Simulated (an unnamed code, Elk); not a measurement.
# Core levels of BaTiO3

```
CELL_PARAMETERS angstrom
3.99980 0.00000 0.00000
0.00000 3.99980 0.00000
0.00000 0.00000 4.01800
ATOMIC_POSITIONS crystal
Ba 0.00000 0.00000 0.00000
Ti 0.50000 0.50000 0.48200
O 0.50000 0.50000 0.01600
O 0.50000 0.00000 0.51500
O 0.00000 0.50000 0.51500
```

Atom numbers follow the list: Ba1, Ti2, O3, O4, O5.

The cell is COD entry 2100858, as deposited and not checked against the literature; nothing was relaxed.

Level of theory: DFT, PBE, all-electron APW+lo, Dirac cores, scalar-relativistic bands in Elk 11.2.3 with local patches.

Sampling and basis: a Γ-centred 6×6×6 k mesh, Fermi–Dirac smearing of 0.0544 eV, R·Kmax = 8 on the mean sphere radius, lmax = 10, no spin polarisation; local orbitals for empty d or f shells were added to the species files; the unnamed code's LAPW agrees with Elk's plain run of this crystal within 0.15 eV in the gap (where the two part, Elk's levels and gaps are left out).

Levels are Kohn–Sham eigenvalues in eV below the valence-band top. Cores are solved by the Dirac equation on point nuclei, without Breit or QED terms; the bands are scalar-relativistic. These are initial-state values: measured binding energies are usually larger (except deep s levels of the heaviest atoms), while splittings and shifts carry over better.

Ba1 (sphere radius 2.15 bohr, 51.93 e inside): 1s 37221.1, 2s 5873.2, 2p1/2 5531.6, 2p3/2 5149.8, 3s 1232.39, 3p1/2 1089.09, 3p3/2 1015.29, 3d3/2 764.02, 3d5/2 748.29, 4s 234.24, 4p1/2 182.16, 4p3/2 166.78
Ti2 (sphere radius 1.84 bohr, 18.99 e inside): 1s 4861.9, 2s 531.30, 2p1/2 442.42, 2p3/2 436.65
O3 (sphere radius 1.38 bohr, 6.43 e inside): 1s 504.09

Task: List the core levels of O4.

Result: 1s 503.95.

Shifts from these values (positive: deeper below the valence-band top) under changes of the run:

```json
{"change": "volume scaled by 0.99", "Ba1 1s (eV)": "-0.05", "Ba1 4p3/2 (eV)": "-0.05", "Ti2 1s (eV)": "-0.07", "Ti2 2p3/2 (eV)": "-0.06", "O3 1s (eV)": "-0.02"}
{"change": "volume scaled by 1.02", "Ba1 1s (eV)": "+0.11", "Ba1 4p3/2 (eV)": "+0.10", "Ti2 1s (eV)": "+0.14", "Ti2 2p3/2 (eV)": "+0.12", "O3 1s (eV)": "+0.03"}
{"change": "volume scaled by 1.06", "Ba1 1s (eV)": "+0.31", "Ba1 4p3/2 (eV)": "+0.29", "Ti2 1s (eV)": "+0.39", "Ti2 2p3/2 (eV)": "?", "O3 1s (eV)": "?"}
```

Task: Give the missing entry: row "volume scaled by 1.06", column "Ti2 2p3/2 (eV)".

Result: +0.35.

Task: Fill in "O3 1s (eV)" for the row "volume scaled by 1.06".

Result: +0.09.

Wall times with 5 atoms in the input: unnamed code, 2.1 min on 2 threads of Arm Neoverse V1. The hosts were shared with other jobs. The unnamed code was a development build.
